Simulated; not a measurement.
# NbN: how the settings move a single-point run

Question: which choices in the input matter for NbN?

Computed with an electronic-structure code (reference: DFT, PBE, all-electron LAPW, scalar-relativistic, unless a step's input says otherwise).

1 further run of the same task is left out (set aside as unsound or not needed). Runs told in other sessions of the task aren't counted.

## (1) The structure to begin with

Symmetry: I4mm, No. 107, tetragonal system. Conventional cell: a = 3.103 Å, b = 3.103 Å, c = 4.389 Å, α = 90.00°, β = 90.00°, γ = 90.00°. Nb (site symmetry 4mm) has 6 N at 2.14 to 2.24 Å in its first shell of neighbours. N (site symmetry 4mm) is surrounded by 6 Nb at 2.14 to 2.24 Å.

Structure file:

```cif
data_structure
_symmetry_space_group_name_H-M 'I4mm'
_symmetry_Int_Tables_number 107
_cell_length_a 3.1035
_cell_length_b 3.1035
_cell_length_c 4.3890
_cell_angle_alpha 90.000
_cell_angle_beta 90.000
_cell_angle_gamma 90.000
_cell_volume 42.27
loop_
_atom_site_label
_atom_site_type_symbol
_atom_site_symmetry_multiplicity
_atom_site_Wyckoff_symbol
_atom_site_fract_x
_atom_site_fract_y
_atom_site_fract_z
_atom_site_occupancy
Nb1 Nb 2 a 0.00000 0.00000 0.48861 1
N1 N 2 a 0.00000 0.00000 0.00000 1
```

## (2) Reference

The input, input.yaml:

```yaml
crystal:
  lattice:
    - [0.0, 2.1945, 2.1945]
    - [2.1945, 0.0, 2.1945]
    - [2.1945, 2.1945, 0.0]
  atoms:
    - { symbol: Nb, position: [0.5113921167, 0.5113921167, 0.4886078833] }
    - { symbol: "N", position: [0.0, 0.0, 0.0] }
kpoints:
  mp_grid: { grid: [13, 13, 13] }
scf:
  occupations: { method: fermi_dirac, width: 0.08 }
hamiltonian:
  xc: pbe
  pseudopotentials: { kind: all_electron, lapw: { basis_error: 0.00025 } }
output:
  forces: true
  stress: true
  eigenvalues: true
```

Command:

```
> dft run input.yaml --threads 1 --pin off --max-ram 2048MiB --backend cpu --events-out ev --progress --plain --runs-dir out
```

## (3) Changed: xc r2scan

Edit input.yaml of step 2 so:

```diff
@@ -13,3 +13,3 @@
 hamiltonian:
-  xc: pbe
+  xc: r2scan
   pseudopotentials: { kind: all_electron, lapw: { basis_error: 0.00025 } }
```

**Question.** What will these runs give? Wanted: for each run, ending; energy change; pressure; gap; force.

As calculated:

| run | ending | energy change | pressure (GPa) | gap (eV) | force (eV/Å) | cycles | time |
| --- | --- | --- | --- | --- | --- | --- | --- |
| reference | converged | - | 7.5 | 0.00 | 0.37 | 10 | 2 min |
| 1: xc r2scan | converged | not comparable | 5.4 | 0.00 | 0.37 | 11 | 3.2 min |

Residual by cycle in the longest SCF loop of each run; runs are numbered as in the table. The quantity is the density residual dr2, in eV.

| cycle | reference | run 1 |
| --- | --- | --- |
| 1 | 7.56 | 7.43 |
| 2 | 0.172 | 0.353 |
| 3 | 0.532 | 0.517 |
| 4 | 0.00489 | 0.0243 |
| 5 | 0.00198 | 0.00117 |
| 6 | 4.4e-4 | 1.2e-4 |
| 7 | 1.1e-5 | 1.7e-5 |
| 8 | 8.3e-7 | 3.6e-6 |
| 9 | 3.8e-7 | 8.2e-8 |
| 10 | 5.2e-9 | - |

Total energies don't compare across a change of functional; the pressure goes from 7.5 to 5.4 GPa. At this fixed cell a lower pressure means that this functional prefers a smaller volume than the reference. Cost: 11 SCF cycles against 10, 3.2 min against 2 min.

Hardware for the timed runs behind this: one thread of Arm Neoverse V1. The hosts were shared with other jobs. The program was a development build.
